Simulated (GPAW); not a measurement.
# AlGaN2 (P3m1) in GPAW: notebook

One crystal, AlGaN2, is run at these levels: r2SCAN, TB-mBJ; tasks: band structure, single point.

Everything below comes from runs of GPAW 26.7.0. Logs are shortened: lines on timing, memory, paths and dates and some standing lists are left out, and cuts for length are marked. The log counts tension as positive stress, the text compression.

## 1. The crystal as given

The structure is trigonal, space group P3m1 (No. 156). The conventional cell has a = 3.145 Å, b = 3.145 Å, c = 5.097 Å, α = 90.00°, β = 90.00°, γ = 120.00°. Ga (site symmetry 3m) has 4 N at 1.93 to 1.96 Å as nearest neighbours. Around Al (site symmetry 3m) lie 4 N at 1.89 to 1.90 Å. N (site symmetry 3m) is surrounded by 1 Al at 1.89 Å and 3 Ga at 1.93 Å. N (site symmetry 3m) is surrounded by 3 Al at 1.90 Å and 1 Ga at 1.96 Å.

The cell comes from a database or a generator and needn't be the stable form of this composition.

## 2. Band structure, r2SCAN

Input file run.py:

```python
from ase import Atoms
from ase.dft.bandgap import bandgap
from ase.io import write
from ase.units import GPa
from gpaw import GPAW, PW

atoms = Atoms(['Ga', 'Al', 'N', 'N'],
              cell=[[3.1452826441, 0.0, 0.0],
                    [-1.572641322, 2.7238946718, 0.0],
                    [0.0, 0.0, 5.09689373]],
              scaled_positions=[[0.6666666667, 0.3333333333, 0.49717421],
                                [0.0, 0.0, 0.99926377],
                                [0.0, 0.0, 0.62815839],
                                [0.6666666667, 0.3333333333, 0.11180364]],
              pbc=True)

calc = GPAW(mode=PW(800),
            xc='MGGA_X_R2SCAN+MGGA_C_R2SCAN',
            kpts={'size': (8, 8, 4), 'gamma': True},
            occupations={'name': 'fermi-dirac', 'width': 0.05},
            nbands=18,
            convergence={'density': 1e-05, 'energy': 1e-05},
            maxiter=150,
            txt='gpaw.txt')
atoms.calc = calc
energy = atoms.get_potential_energy()
forces = atoms.get_forces()
stress = atoms.get_stress()
calc.write('gs.gpw')
write('result.traj', atoms)
print(f'Energy: {energy:.6f} eV')
print('Forces (eV/A):')
print(forces.round(4))
print('Stress (GPa):', (stress / GPa).round(3))
print('Fermi level:', round(calc.get_fermi_level(), 4), 'eV')
print(f'Gap: {bandgap(calc)[0]:.4f} eV, direct: {bandgap(calc, direct=True)[0]:.4f} eV')

path = atoms.cell.bandpath('GMKGALHA,LM,KH', npoints=60, eps=1e-4)
bs_calc = calc.fixed_density(kpts=path, symmetry='off', nbands=29,
                             convergence={'bands': 'CBM+6.0', 'eigenstates': 1e-6}, txt='bands.txt')
bs = bs_calc.band_structure()
bs.write('bs.json')
print(f'Gap on the path: {bandgap(bs_calc)[0]:.4f} eV')
```

Potentials or basis: GPAW PAW data sets (gpaw-data 1.2.1), pw.

Command:

```console
OMP_NUM_THREADS=1 python run.py
```

gpaw.txt:

```text
__  _  _
 | _ |_)|_||  |
 |__||  | ||/\| - 26.7.0

Input parameters:
  mode=PW(ecut=800.0),
  convergence={'density': 1e-05, 'energy': 1e-05},
  kpts=MonkhorstPack(size=(8, 8, 4), gamma=True),
  maxiter=150,
  nbands=18,
  occupations=Occupations(name='fermi-dirac', width=0.05),
  xc=XC(name='MGGA_X_R2SCAN+MGGA_C_R2SCAN')

Diagonalizing LCAO Hamiltonian
Converting LCAO to pw mode

       Al

       N
            Ga

            N

Atoms  # Å, Bohr magnetons
|   | symbol |        x |        y |        z |    initial magnetic moments |
|---|--------|----------|----------|----------|-----------------------------|
| 0 |     Ga | 1.572641 | 0.907965 | 2.534044 | ( 0.0000,  0.0000,  0.0000) |
| 1 |     Al | 0.000000 | 0.000000 | 5.093141 | ( 0.0000,  0.0000,  0.0000) |
| 2 |      N | 0.000000 | 0.000000 | 3.201657 | ( 0.0000,  0.0000,  0.0000) |
| 3 |      N | 1.572641 | 0.907965 | 0.569851 | ( 0.0000,  0.0000,  0.0000) |

Unit cell  # Å
| periodic |         x |        y |        z |  lengths |     angles |
|----------|-----------|----------|----------|----------|------------|
|      yes |  3.145283 | 0.000000 | 0.000000 | 3.145283 |  90.000000 |
|      yes | -1.572641 | 2.723895 | 0.000000 | 3.145283 |  90.000000 |
|      yes |  0.000000 | 0.000000 | 5.096894 | 5.096894 | 120.000000 |

Number of symmetries: 6
Symmetry operations  # r_c * U_cc + t_c -> r_c
|   | kind |            matrix            |
|---|------|------------------------------|
| 0 |  σ   |  1, 1, 0,  0,-1, 0,  0, 0, 1 |
| 1 |  E   |  1, 0, 0,  0, 1, 0,  0, 0, 1 |
| 2 |  C3  |  0, 1, 0, -1,-1, 0,  0, 0, 1 |
| 3 |  σ   |  0,-1, 0, -1, 0, 0,  0, 0, 1 |
| 4 |  σ   | -1, 0, 0,  1, 1, 0,  0, 0, 1 |
| 5 |  C3  | -1,-1, 0,  1, 0, 0,  0, 0, 1 |

BZ-sampling:
  Number of BZ points: 256
  Number of IBZ points: 35

  Monkhorst-Pack size: [8, 8, 4]
  Monkhorst-Pack shift: [0.0625, 0.0625, 0.125]

K-points  # in reciprocal-cell coordinates
|     |                                coordinates |     weight |
|-----|--------------------------------------------|------------|
|   0 | (  0.00000000,   0.00000000,   0.00000000) | 0.00390625 |
|   1 | (  0.00000000,   0.00000000,   0.25000000) | 0.00781250 |
|   2 | (  0.00000000,   0.00000000,   0.50000000) | 0.00390625 |
|   3 | (  0.12500000,   0.00000000,  -0.25000000) | 0.02343750 |
|   4 | (  0.12500000,   0.00000000,   0.00000000) | 0.02343750 |
|   5 | (  0.12500000,   0.00000000,   0.25000000) | 0.02343750 |
|   6 | (  0.12500000,   0.00000000,   0.50000000) | 0.02343750 |
|   7 | (  0.25000000,  -0.12500000,   0.00000000) | 0.02343750 |
|   8 | (  0.25000000,  -0.12500000,   0.25000000) | 0.04687500 |
|   9 | (  0.25000000,  -0.12500000,   0.50000000) | 0.02343750 |
| ... |                                            |            |
|  34 | (  0.50000000,   0.50000000,   0.50000000) | 0.01171875 |

Plane wave coefficients: 2273
Cutoff: 800.0 eV

Spin-components: 1 (collinear spins)
Bands:           18
Projectors:      20
Spin-degeneracy: 2
Datatype:        complex128

Parallelization:
  kpt:    1
  domain: 1
  band:   1

Density:
  Valence electrons: 16.0
  Components: 1
  Grid points: [21 21 35]
  Charge: 0.0  # |e|

Potential:
  Grid points: [21 21 35]

species:
  Ga:
    name:    Gallium
    Z:       31.0
    valence: 3
    core:    28
    charge:  0.0  # [|e|]
    compensation charges:
      type: gauss
      rc: 0.37  # [Å]
      lmax: 2
    cutoffs:
      filter: 2.06  # [Å]
      core: 4.17  # [Å]
    projectors
    | kind |    occ | energy [eV] | rcut [Å] |
    |------|--------|-------------|----------|
    |   4s |  2.000 |      -8.945 |    1.164 |
    |   4p |  1.000 |      -2.580 |    1.164 |
    |    s |        |      18.266 |    1.164 |
    |    p |        |      24.631 |    1.164 |
    |    d |        |       0.000 |    1.164 |

    Using partial waves for Ga as LCAO basis

  Al:
    name:    Aluminium
    Z:       13.0
    valence: 3
    core:    10
    charge:  0.0  # [|e|]
    compensation charges:
      type: gauss
      rc: 0.34  # [Å]
      lmax: 2
    cutoffs:
      filter: 1.91  # [Å]
      core: 2.36  # [Å]
    projectors
    | kind |    occ | energy [eV] | rcut [Å] |
    |------|--------|-------------|----------|
    |   3s |  2.000 |      -7.753 |    1.085 |
    |   3p |  1.000 |      -2.712 |    1.085 |
    |    s |        |      19.459 |    1.085 |
    |    p |        |      24.499 |    1.085 |
    |    d |        |       0.000 |    1.085 |

    Using partial waves for Al as LCAO basis

  N:
    name:    Nitrogen
    Z:       7.0
    valence: 5
    core:    2
    charge:  0.0  # [|e|]
    compensation charges:
      type: gauss
      rc: 0.18  # [Å]
      lmax: 2
    cutoffs:
      filter: 1.11  # [Å]
      core: 0.96  # [Å]
    projectors
    | kind |    occ | energy [eV] | rcut [Å] |
    |------|--------|-------------|----------|
    |   2s |  2.000 |     -18.583 |    0.603 |
    |   2p |  3.000 |      -7.089 |    0.529 |
    |    s |        |       8.629 |    0.603 |
    |    p |        |      20.123 |    0.529 |
    |    d |        |       0.000 |    0.577 |

    Using partial waves for N as LCAO basis

Reference energy: -62451.537802  # eV

eigensolver:
  PPCG
  Converge bands: occupied
  niter=2

density mixing:
  MSR1-Mixer
  Pratt-step length: 0.05
  Maximum mixing coefficient: 0.75
  Old densities: 10
  SVD Regularization: 0.005
  Good broyden scale: 1.0
  Trust region scale: 1.0
  Backstep threshold: 4.0
  History deletion threshold: 6.0
  Fourier metric: weight=20.0, sigma=0.015

occupation numbers:
  Fermi-Dirac:
    width: 0.0500  # eV

poisson solver:
  ecut: 6400.0  # eV

xc functional:
  name: MGGA_X_R2SCAN+MGGA_C_R2SCAN with 2 nearest neighbor stencil

convergence criteria:
[... 6 lines left out ...]
|iter     | |      energy | eigst |  dens |
|---------|-|-------------|-------|-------|
|iter:   1| |  -47.177073 | -0.11 |       |
|iter:   2| |  -41.808571 | -1.34 | -0.57 |
|iter:   3| |  -39.571316 | -0.45 | -0.61 |
|iter:   4| |  -39.679637 | -2.26 | -1.25 |
|iter:   5| |  -39.694535 | -2.79 | -1.52 |
|iter:   6| |  -39.691378 | -3.50 | -2.13 |
|iter:   7| |  -39.691382 | -5.42 | -2.82 |
|iter:   8| |  -39.691410c| -5.99 | -3.15 |
|iter:   9| |  -39.691410c| -7.51c| -4.14 |
|iter:  10| |  -39.691410c| -7.51c| -4.62 |
|iter:  11| |  -39.691410c| -8.59c| -5.43c|

Converged in 11 steps
Energy contributions relative to reference atoms: (reference = -62451.537802)

Energy contributions:
  Kinetic:          46.674961
  Coulomb:         -39.765948
  Zero:              0.154811
  External:          0.000000
  Xc:              -46.755234
  Entropy:          -0.000000
  Spinorbit:         0.000000
  ----------------------------
  Free energy:     -39.691410
  Extrapolated:    -39.691410

dipole moment: (-4.589899, -12.527695, 6.734243)  # |e|*Ang

Fermi level: 7.418
Eigenvalues  # (at kpt = [0.000, 0.000, 0.000])
| band index |      eig [eV] | occ [0-2] |
|------------|---------------|-----------|
|          0 |       -10.322 |     2.000 |
|          1 |        -8.085 |     2.000 |
|          2 |        -0.579 |     2.000 |
|          3 |         4.962 |     2.000 |
|          4 |         4.962 |     2.000 |
|          5 |         5.964 |     2.000 |
[... 8 lines left out ...]
|         14 |        19.268 |     0.000 |
|         15 |        19.268 |     0.000 |
|        ... |               |           |
|         17 |        21.790 |     0.000 |

Gap: 3.525 eV
Transition (v -> c):
  (s=0, k=0, n=7, [0.00, 0.00, 0.00]) -> (s=0, k=0, n=8, [0.00, 0.00, 0.00])
No difference between direct/indirect transitions

Forces  # eV/Ang
|        x |        y |        z |
|----------|----------|----------|
| -0.00000 |  0.00000 | -0.06142 |  # Ga   0
|  0.00000 |  0.00000 |  0.00678 |  # Al   1
| -0.00000 | -0.00000 |  0.31087 |  # N    2
|  0.00000 |  0.00000 | -0.24531 |  # N    3

Stress tensor  # eV/Ang^3
|         x |         y |         z |
|-----------|-----------|-----------|
| -0.020669 |  0.000000 |  0.000000 |
|  0.000000 | -0.020669 | -0.000000 |
|  0.000000 | -0.000000 | -0.017439 |

# Writing to gs.gpw (mode='')
```

Wall time 2.5 min (1 thread of Arm Neoverse V2, shared host); peak memory 0.4 GiB.

What came out:

```yaml
Free_energy: -39.6914 eV
Pressure: 3.1 GPa
Largest_force: 0.311 eV/Å
Band_gap_on_the_k_mesh: 3.52 eV, direct
Band_gap_along_the_path: 3.52 eV, direct
```

Forces in eV/Å, atoms in the order of the input:
```
Ga   0.000  0.000 -0.061
Al   0.000  0.000  0.007
N    0.000  0.000  0.311
N    0.000  0.000 -0.245
```

Levels at the corners of the path, in eV from the valence-band top:
```
point  band 6  band 7  band 8  band 9  band 10  band 11
    Γ   -0.11    0.00    0.00    3.52     6.36    10.63
    M   -2.48   -2.09   -0.87    5.96     6.47     7.57
    K   -2.90   -2.71   -2.68    5.61     9.09     9.12
    Γ   -0.11    0.00    0.00    3.52     6.36    10.63
    A   -0.91   -0.22   -0.22    5.60     6.44     9.84
    L   -1.85   -1.67   -1.47    5.23     5.70     8.60
    H   -4.03   -1.31   -1.10    7.31     7.68     8.06
    A   -0.91   -0.22   -0.22    5.60     6.44     9.84
    L   -1.85   -1.67   -1.47    5.23     5.70     8.60
    M   -2.48   -2.09   -0.87    5.96     6.47     7.57
    K   -2.90   -2.71   -2.68    5.61     9.09     9.12
    H   -4.03   -1.31   -1.10    7.31     7.68     8.06
```

Caveat: the PAW data sets were made with another functional, which shifts forces and pressure a little. r2SCAN opens gaps a little over a GGA but as a rule still falls short of measured ones.

## 3. Single point, TB-mBJ

Input file run.py:

```python
from ase import Atoms
from ase.dft.bandgap import bandgap
from ase.io import write
from gpaw import GPAW, PW

atoms = Atoms(['Ga', 'Al', 'N', 'N'],
              cell=[[3.1452826441, 0.0, 0.0],
                    [-1.572641322, 2.7238946718, 0.0],
                    [0.0, 0.0, 5.09689373]],
              scaled_positions=[[0.6666666667, 0.3333333333, 0.49717421],
                                [0.0, 0.0, 0.99926377],
                                [0.0, 0.0, 0.62815839],
                                [0.6666666667, 0.3333333333, 0.11180364]],
              pbc=True)

calc = GPAW(mode=PW(800),
            xc='TB09',
            kpts={'size': (8, 8, 4), 'gamma': True},
            occupations={'name': 'fermi-dirac', 'width': 0.05},
            nbands=18,
            convergence={'density': 1e-05, 'energy': 1e-05},
            eigensolver='cg',
            maxiter=150,
            txt='gpaw.txt')
atoms.calc = calc
energy = atoms.get_potential_energy()
calc.write('gs.gpw')
write('result.traj', atoms)
print('Fermi level:', round(calc.get_fermi_level(), 4), 'eV')
print(f'Gap: {bandgap(calc)[0]:.4f} eV, direct: {bandgap(calc, direct=True)[0]:.4f} eV')
```

Potentials or basis: GPAW PAW data sets for LDA (gpaw-data 1.2.1), pw.

Command:

```console
OMP_NUM_THREADS=1 python run.py
```

Wall time 1.9 min (1 thread of Arm Neoverse V2, shared host); peak memory 0.28 GiB.

It converged, with:

```
Band gap on the k mesh : 4.34 eV, direct
```

Levels at points of the mesh, in eV from the valence-band top:
```
           k point  band 6  band 7  band 8  band 9  band 10  band 11
(0.00, 0.00, 0.00)   -0.18    0.00    0.00    4.34     7.12    11.36
(0.00, 0.00, 0.50)   -1.04   -0.16   -0.16    6.37     7.09    10.48
(0.50, 0.50, 0.00)   -2.31   -1.87   -0.85    6.82     7.15     8.29
(0.50, 0.50, 0.50)   -1.82   -1.46   -1.33    6.13     6.45     9.28
```

Caveat: a model potential gives levels but no total energy; the PAW data sets were made with another functional, which shifts forces and pressure a little.
